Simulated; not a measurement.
CSO:

```
CELL_PARAMETERS angstrom
3.29399 1.90179 2.02352
-3.29399 1.90179 2.02352
0.00000 -3.80357 2.02352
ATOMIC_POSITIONS crystal
S 0.54100 0.54100 0.54100
O 0.99149 0.99149 0.99149
C 0.79770 0.79770 0.79770
```

The cell comes from a database or a generator and needn't be the stable form of this composition.

Base run:

- Program: an electronic-structure code
- Functional: PBEsol
- Potentials or basis: all-electron LAPW, scalar-relativistic
- Cutoff: 788 eV
- Density cutoff: 3150 eV
- Basis error allowed: 0.002 eV/atom
- k mesh: 7 × 7 × 7
- Occupations: fermi-dirac, width 0.05 eV
- Spin: no spin polarisation

Its results: band gap on the k mesh 4.91 eV, indirect (least direct gap 5.04 eV); pressure -0.7 GPa; largest force 0.989 eV/Å.

Problem. The run is repeated on the same cell with these changes: functional from PBEsol to LDA. What comes out?

Solution. Band gap on the k mesh 4.78 eV, indirect (least direct gap 4.92 eV); pressure -2.3 GPa; largest force 1.360 eV/Å.

LDA binds more tightly than PBEsol, so the same cell stands under less pressure.

Caveats: forces of over 1 eV/Å show positions far from the minimum, so gaps and moduli don't describe the material at rest (some runs).

A k mesh can miss the band edges.

Not every run made on this cell is shown here.

Wall times with 3 atoms in the input: PBEsol band structure, 69 s; LDA band structure, 71 s. They ran on 2 threads of Arm Neoverse V2. Launch command: `dft run input.yaml --threads 2 --pin off --max-ram 8192MiB --backend cpu --events-out ev --progress --plain --runs-dir out`. Each time covers all that its run computed. The hosts were shared, so the times are rough. The program was a development build.
